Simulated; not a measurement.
# LaMg: what the sphere radii change

Aim: hold LaMg and all else fixed and vary the sphere radii, to see how far energy and properties move.

Computed with an electronic-structure code (DFT, PBEsol, all-electron LAPW, scalar-relativistic, unless a step's input says otherwise).

1 further run of the same task is left out (it didn't finish).

**1. Starting point**

Symmetry: Pm-3m, No. 221, cubic system. The conventional cell has a = 3.978 Å, b = 3.978 Å, c = 3.978 Å, α = 90.00°, β = 90.00°, γ = 90.00°. La (site symmetry m-3m) has 8 Mg at 3.44 Å as nearest neighbours. Around Mg (site symmetry m-3m) lie 8 La at 3.44 Å.

Coordinates:

```cif
data_structure
_symmetry_space_group_name_H-M 'Pm-3m'
_symmetry_Int_Tables_number 221
_cell_length_a 3.9775
_cell_length_b 3.9775
_cell_length_c 3.9775
_cell_angle_alpha 90.000
_cell_angle_beta 90.000
_cell_angle_gamma 90.000
_cell_volume 62.93
loop_
_atom_site_label
_atom_site_type_symbol
_atom_site_symmetry_multiplicity
_atom_site_Wyckoff_symbol
_atom_site_fract_x
_atom_site_fract_y
_atom_site_fract_z
_atom_site_occupancy
La1 La 1 b 0.50000 0.50000 0.50000 1
Mg1 Mg 1 a 0.00000 0.00000 0.00000 1
```

The file gives the conventional cell by its symmetry; the runs use the cell typed in the input.

The cell is one relaxed in the Materials Project, used as it stands.

Atoms are numbered in the order of the input: La1, Mg2.

**2. With all sphere radii typed as 1.033 Å**

The input, input.yaml:

```yaml
crystal:
  lattice:
    - [3.97751685, 0.0, 0.0]
    - [0.0, 3.97751685, 0.0]
    - [0.0, 0.0, 3.97751685]
  atoms:
    - { symbol: La, position: [0.5, 0.5, 0.5] }
    - { symbol: Mg, position: [0.0, 0.0, 0.0] }
kpoints:
  mp_grid: { grid: [8, 8, 8] }
scf:
  occupations: { method: fermi_dirac, width: 0.08 }
hamiltonian:
  xc: pbesol
  pseudopotentials:
    kind: all_electron
    lapw: { basis_error: 0.00025, muffin_tin_radii: { Mg: 1.033, La: 1.033 } }
output:
  forces: true
  stress: true
  eigenvalues: true
```

What it wrote, cut to the lines that bear on the results:

```text
LAPW: plane waves up to 12.436 Å⁻¹, error target 2.5e-4 eV per atom; small_component_spin mean_spin; Mg in spheres of 1.033 Å, 10 of its electrons in bands, Dirac shells []; La in spheres of 1.033 Å, 39 of its electrons in bands, Dirac shells []
[...]
Pseudopotentials: kind: all_electron
Pseudopotential: La, LAPW, valence charge 39, Koelling and Harmon's equation, gaussian nucleus
Pseudopotential: Mg, LAPW, valence charge 10, Koelling and Harmon's equation, gaussian nucleus
Functional definition: PBEsol
[...]
Crystal: 2 atoms, lattice volume = 62.927 Å³
Basis set: ecut = 589.2073373152996 eV, 2007 PW (Γ), exchange–correlation at level 2
Bands: 30, of which v1, the nominal top of the filled ones, is band 25 counted from 1 (24 counted from 0)
Symmetry: 48 space group operations
Space group: Pm-3m (ITA 221), of the structure as read, at distance tolerance 4.0e-5 Å
k-points: 35 of 512
[...]
SCF iter   1: F=—  HF=-236459.299184 eV  |F-HF|=—  |Δ(HF+E_count)|=         —  Δρ=1.05e-2  dr2=1.63e-1  ethr=3.30e-4  ⟨swp⟩=3.8  Hψ=6820  notcnv=0
[...]
SCF iter   8: F=-236459.239898 eV  HF=-236459.239898 eV  |F-HF|=1.80e-9  |Δ(HF+E_count)|=   2.94e-8  Δρ=4.86e-6  dr2=1.10e-8  ethr=1.78e-10  ⟨swp⟩=3.0  Hψ=3164  notcnv=0
[...]
SCF converged after 8 iterations
Free energy (F): -236459.239898 eV
[...]
E sigma→0 (E₀):  -236459.213149 eV
Entropy (-TS):   -0.053498 eV (-26.749 meV/atom)
Fermi energy:    9.943424 eV
[...]
--- Forces (eV/Å), atoms counted from 1 ---
  atom   1  La    -0.00000000     0.00000000     0.00000000
  atom   2  Mg     0.00000000     0.00000000     0.00000000
[...]
--- Stress (GPa, compression-positive) ---
       -1.606583       0.000000       0.000000
        0.000000      -1.606583       0.000000
        0.000000       0.000000      -1.606583
  P = ⅓ Tr σ = -1.6066 GPa (-16.066 kbar)
--- Band table (eV; the first three rows and the last of 35) ---
[...]
```

Run time: 50 s. Hardware: 1 thread, shared host.

This run gives: pressure -1.61 GPa; no gap.

**3. With all sphere radii typed as 1.24 Å**

Edit input.yaml of step 2 so:

```diff
@@ -16,3 +16,3 @@
     kind: all_electron
-    lapw: { basis_error: 0.00025, muffin_tin_radii: { Mg: 1.033, La: 1.033 } }
+    lapw: { basis_error: 0.00025, muffin_tin_radii: { Mg: 1.24, La: 1.24 } }
 output:
```

What it wrote, cut to the lines that bear on the results:

```text
LAPW: plane waves up to 9.739 Å⁻¹, error target 2.5e-4 eV per atom; small_component_spin mean_spin; Mg in spheres of 1.240 Å, 10 of its electrons in bands, Dirac shells []; La in spheres of 1.240 Å, 29 of its electrons in bands, Dirac shells []
[...]
Pseudopotentials: kind: all_electron
Pseudopotential: La, LAPW, valence charge 29, Koelling and Harmon's equation, gaussian nucleus
Pseudopotential: Mg, LAPW, valence charge 10, Koelling and Harmon's equation, gaussian nucleus
Functional definition: PBEsol
[...]
Crystal: 2 atoms, lattice volume = 62.927 Å³
Basis set: ecut = 361.375361805494 eV, 1021 PW (Γ), exchange–correlation at level 2
Bands: 24, of which v1, the nominal top of the filled ones, is band 20 counted from 1 (19 counted from 0)
Symmetry: 48 space group operations
Space group: Pm-3m (ITA 221), of the structure as read, at distance tolerance 4.0e-5 Å
k-points: 35 of 512
[...]
SCF iter   1: F=—  HF=-236459.299240 eV  |F-HF|=—  |Δ(HF+E_count)|=         —  Δρ=1.02e-2  dr2=1.50e-1  ethr=3.85e-4  ⟨swp⟩=2.5  Hψ=5906  notcnv=0
[...]
SCF iter   8: F=-236459.239905 eV  HF=-236459.239905 eV  |F-HF|=8.47e-8  |Δ(HF+E_count)|=   3.66e-8  Δρ=8.25e-6  dr2=7.66e-8  ethr=8.56e-10  ⟨swp⟩=2.8  Hψ=2602  notcnv=0
[...]
SCF converged after 8 iterations
Free energy (F): -236459.239905 eV
[...]
E sigma→0 (E₀):  -236459.213157 eV
Entropy (-TS):   -0.053496 eV (-26.748 meV/atom)
Fermi energy:    9.943486 eV
[...]
--- Forces (eV/Å), atoms counted from 1 ---
  atom   1  La    -0.00000000    -0.00000000    -0.00000000
  atom   2  Mg    -0.00000000    -0.00000000     0.00000000
[...]
--- Stress (GPa, compression-positive) ---
       -1.606363       0.000000       0.000000
        0.000000      -1.606363       0.000000
        0.000000       0.000000      -1.606363
  P = ⅓ Tr σ = -1.6064 GPa (-16.064 kbar)
--- Band table (eV; the first three rows and the last of 35) ---
[... band rows left out ...]
[...]
```

It took 21 s on 1 thread, shared host.

In short: pressure -1.61 GPa; no gap.

**4. With all sphere radii typed as 1.447 Å**

Edit input.yaml of step 3 so:

```diff
@@ -16,3 +16,3 @@
     kind: all_electron
-    lapw: { basis_error: 0.00025, muffin_tin_radii: { Mg: 1.24, La: 1.24 } }
+    lapw: { basis_error: 0.00025, muffin_tin_radii: { Mg: 1.447, La: 1.447 } }
 output:
```

What it wrote, cut to the lines that bear on the results:

```text
LAPW: plane waves up to 7.820 Å⁻¹, error target 2.5e-4 eV per atom; small_component_spin mean_spin; Mg in spheres of 1.447 Å, 10 of its electrons in bands, Dirac shells []; La in spheres of 1.447 Å, 29 of its electrons in bands, Dirac shells []
[...]
Pseudopotentials: kind: all_electron
Pseudopotential: La, LAPW, valence charge 29, Koelling and Harmon's equation, gaussian nucleus
Pseudopotential: Mg, LAPW, valence charge 10, Koelling and Harmon's equation, gaussian nucleus
Functional definition: PBEsol
[...]
Crystal: 2 atoms, lattice volume = 62.927 Å³
Basis set: ecut = 233.0043312915266 eV, 485 PW (Γ), exchange–correlation at level 2
Bands: 24, of which v1, the nominal top of the filled ones, is band 20 counted from 1 (19 counted from 0)
Symmetry: 48 space group operations
Space group: Pm-3m (ITA 221), of the structure as read, at distance tolerance 4.0e-5 Å
k-points: 35 of 512
[...]
SCF iter   1: F=—  HF=-236459.299269 eV  |F-HF|=—  |Δ(HF+E_count)|=         —  Δρ=9.31e-3  dr2=1.19e-1  ethr=3.06e-4  ⟨swp⟩=2.7  Hψ=5781  notcnv=0
[...]
SCF iter   9: F=-236459.239902 eV  HF=-236459.239902 eV  |F-HF|=1.89e-9  |Δ(HF+E_count)|=   3.71e-8  Δρ=1.68e-6  dr2=2.04e-9  ethr=2.18e-10  ⟨swp⟩=2.5  Hψ=2586  notcnv=0
[...]
SCF converged after 9 iterations
Free energy (F): -236459.239902 eV
[...]
E sigma→0 (E₀):  -236459.213153 eV
Entropy (-TS):   -0.053498 eV (-26.749 meV/atom)
Fermi energy:    9.943409 eV
[...]
--- Forces (eV/Å), atoms counted from 1 ---
  atom   1  La    -0.00000000     0.00000000     0.00000000
  atom   2  Mg     0.00000000     0.00000000     0.00000000
[...]
--- Stress (GPa, compression-positive) ---
       -1.606720       0.000000       0.000000
        0.000000      -1.606720       0.000000
        0.000000       0.000000      -1.606720
  P = ⅓ Tr σ = -1.6067 GPa (-16.067 kbar)
--- Band table (eV; the first three rows and the last of 35) ---
[... band rows left out ...]
[...]
```

Wall time 11 s (1 thread, shared host).

In short: pressure -1.61 GPa; no gap.

**5. The sweep in one table**

```
                sphere radius (Å)  energy from the first row (meV/atom)  pressure (GPa)  SCF cycles, all passes  time
all sphere radii typed as 1.033 Å                                  0.00           -1.61                       8  50 s
 all sphere radii typed as 1.24 Å                                  0.00           -1.61                       8  21 s
all sphere radii typed as 1.447 Å                                  0.00           -1.61                       9  11 s
```

Energies are those extrapolated to zero smearing.

**6. What came out**

| quantity | value |
| --- | --- |
| largest change of energy from «all sphere radii typed as 1.033 Å» (zero smearing) | 0.0 meV/atom (all sphere radii typed as 1.24 Å) |
| pressure, in all runs (LAPW) | -1.61 GPa |

What this shows: Across the runs the energy spans 0.0 meV/atom. A complete basis would give the same answer for any radius, so the spread shows part of the basis error. The pressure spans under 0.01 GPa (LAPW). Spin-orbit coupling is left out, though the cell holds La; in elements this heavy it can shift bands and gaps by tenths of an eV.
